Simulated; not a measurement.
# CdAu3: a trial structure relaxed

Aim: relax CdAu3 from this start, structure listed in a database for this formula (I4/mmm, No. 139), and see where it ends.

Computed with an electronic-structure code (DFT PBE, scalar-relativistic, plane waves, PAW, unless a step's input says otherwise).

1 further run of the same task is left out (it didn't finish).

## 1. The system as given

Symmetry: I4/mmm, No. 139, tetragonal system. Conventional cell: a = 4.199 Å, b = 4.199 Å, c = 8.216 Å, α = 90.00°, β = 90.00°, γ = 90.00°. Cd (site symmetry 4/mmm) has 12 Au at 2.94 to 2.97 Å as nearest neighbours. Au (site symmetry -4m2) has 4 Cd at 2.94 Å and 8 Au at 2.94 to 2.97 Å as nearest neighbours. Around Au (site symmetry 4/mmm) lie 8 Au at 2.94 Å and 4 Cd at 2.97 Å.

As a file:

```cif
data_structure
_symmetry_space_group_name_H-M 'P 1'
_symmetry_Int_Tables_number 1
_cell_length_a 5.0689
_cell_length_b 5.0689
_cell_length_c 5.0689
_cell_angle_alpha 131.057
_cell_angle_beta 131.057
_cell_angle_gamma 71.722
_cell_volume 72.45
loop_
_atom_site_label
_atom_site_type_symbol
_atom_site_fract_x
_atom_site_fract_y
_atom_site_fract_z
_atom_site_occupancy
Cd1 Cd 0.00000 0.00000 0.00000 1
Au1 Au 0.75000 0.25000 0.50000 1
Au2 Au 0.25000 0.75000 0.50000 1
Au3 Au 0.50000 0.50000 0.00000 1
```

## 2. A first look at the start

Contents of input.yaml:

```yaml
crystal:
  lattice:
    - [-2.09973422, 2.09973422, 4.10805551]
    - [2.09973422, -2.09973422, 4.10805551]
    - [2.09973422, 2.09973422, -4.10805551]
  atoms:
    - { symbol: Cd, position: [0.0, 0.0, 0.0] }
    - { symbol: Au, position: [0.75, 0.25, 0.5] }
    - { symbol: Au, position: [0.25, 0.75, 0.5] }
    - { symbol: Au, position: [0.5, 0.5, 0.0] }
basis:
  ecutwfc: 420
kpoints:
  mp_grid: { grid: [6, 6, 6] }
hamiltonian:
  xc: pbe
scf:
  occupations: { method: gaussian, width: 0.1 }
  lower_state_search: "off"
output:
  forces: true
  stress: true
  eigenvalues: true
```

Started as:

```bash
$ dft run input.yaml --threads 1 --pin off --max-ram 2560MiB --backend cpu --events-out ev --progress --plain --runs-dir out
```

Standard output, cut to the lines that bear on the results:

```text
Warning: RAYON_NUM_THREADS=1 ignored (pool sized by the plan → 1); use --threads N
[...]
Pseudopotentials: kind: paw
Pseudopotential: Cd, paw, valence charge 20, recommended cutoff 420 eV (normal), Cd.paw
Pseudopotential: Au, paw, valence charge 19, recommended cutoff 420 eV (normal), Au.paw
Functional definition: PBE
[...]
Crystal: 4 atoms, lattice volume = 72.448 Å³
Basis set: ecut = 420 eV, 1401 PW (Γ), exchange–correlation on 72×72×72 points (8 copies of the dense FFT grid, shifted against one another)
Bands: 47, of which v1, the nominal top of the filled ones, is band 39 counted from 1 (38 counted from 0)
Symmetry: 16 space group operations
Space group: I4/mmm (ITA 139), of the structure as read, at distance tolerance 4.2e-5 Å
k-points: 30 of 216
[...]
SCF iter   1: F=—  HF=-47702.917156 eV  |F-HF|=—  |Δ(HF+E_count)|=         —  Δρ=2.14e-3  dr2=3.45e-3  ethr=1.77e-3  ⟨swp⟩=6.4  Hψ=4804  notcnv=0  defer=17
[...]
SCF iter   6: F=-47702.919038 eV  HF=-47702.919038 eV  |F-HF|=7.60e-9  |Δ(HF+E_count)|=   7.09e-8  Δρ=5.73e-6  dr2=1.92e-8  ethr=1.30e-10  ⟨swp⟩=7.4  Hψ=5166  notcnv=0
[...]
SCF converged after 6 iterations
Free energy (F): -47702.919038 eV
[...]
E sigma→0 (E₀):  -47702.914709 eV
Entropy (-TS):   -0.008657 eV (-2.164 meV/atom)
Fermi energy:    19.051530 eV
[...]
--- Forces (eV/Å), atoms counted from 1 ---
  atom   1  Cd    -0.00000000     0.00000000    -0.00000000
  atom   2  Au     0.00000000     0.00000000     0.00000000
  atom   3  Au     0.00000000    -0.00000000     0.00000000
  atom   4  Au    -0.00000000     0.00000000    -0.00000000
[...]
--- Stress (GPa, compression-positive) ---
        3.349342      -0.000000       0.000000
       -0.000000       3.349342       0.000000
        0.000000       0.000000       2.428172
  P = ⅓ Tr σ = 3.0423 GPa (30.423 kbar)
--- Band table (eV; the first three rows and the last of 30) ---
[...]
```

Wall time 3.8 s (1 thread of Arm Neoverse V2, shared host); peak memory 0.38 GiB.

The probe gives pressure 3.0 GPa, largest force 0.00 eV/Å, gap on this mesh none (metal). The gap decides the next run's mesh: 16×16×16 points.

(Part 1 of 2 ends here.)
